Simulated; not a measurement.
## LiPb under strain

Level of theory: DFT PBEsol, scalar-relativistic, plane waves, PAW. Settings: 420 eV cutoff, 14×14×14 k-mesh, Gaussian smearing of 0.10 eV, no spin polarisation.

Reference structure (relaxed):

```
CELL_PARAMETERS angstrom
3.51509 0.00000 0.00000
0.00000 3.51509 0.00000
0.00000 0.00000 3.51509
ATOMIC_POSITIONS crystal
Li 0.50000 0.50000 0.50000
Pb 0.00000 0.00000 0.00000
```

Deformation: all cell vectors scaled alike, the atoms relaxed, all within the symmetry that the strain leaves. Energies are extrapolated to zero smearing.

Spin–orbit coupling is left out, which can shift energies with elements as heavy as these.

| strain (%) | ΔE (meV/atom) | a (Å) | b (Å) | c (Å) |
| --- | --- | --- | --- | --- |
| -4.5 | 50.0 | 3.357 | 3.357 | 3.357 |
| -3.0 | 20.8 | 3.410 | 3.410 | 3.410 |
| -1.5 | 4.7 | 3.462 | 3.462 | 3.462 |
| +0.0 | 0.0 | 3.515 | 3.515 | 3.515 |
| +1.5 | 5.1 | 3.568 | 3.568 | 3.568 |
| +3.0 | 18.7 | 3.621 | 3.621 | 3.621 |
| +4.5 | 39.6 | 3.673 | 3.673 | 3.673 |

**Question.** What stiffness (1/V) d²E/dε² at zero strain does a cubic fit over all points give?

**Answer.** A cubic fit gives (1/V) d²E/dε² = 327 GPa at zero strain (nine times the bulk modulus at fixed shape).

Timing: 7 of the runs behind this (PBEsol single point; inputs of 2 atoms) needed 3.8 to 5.4 s of wall time each (median 5.1 s), on one thread of Arm Neoverse V1. Launch command: `dft run input.yaml --threads 1 --pin off --max-ram 2560MiB --backend cpu --events-out ev --progress --plain --runs-dir out`. The hosts were shared, and the program was a development build.
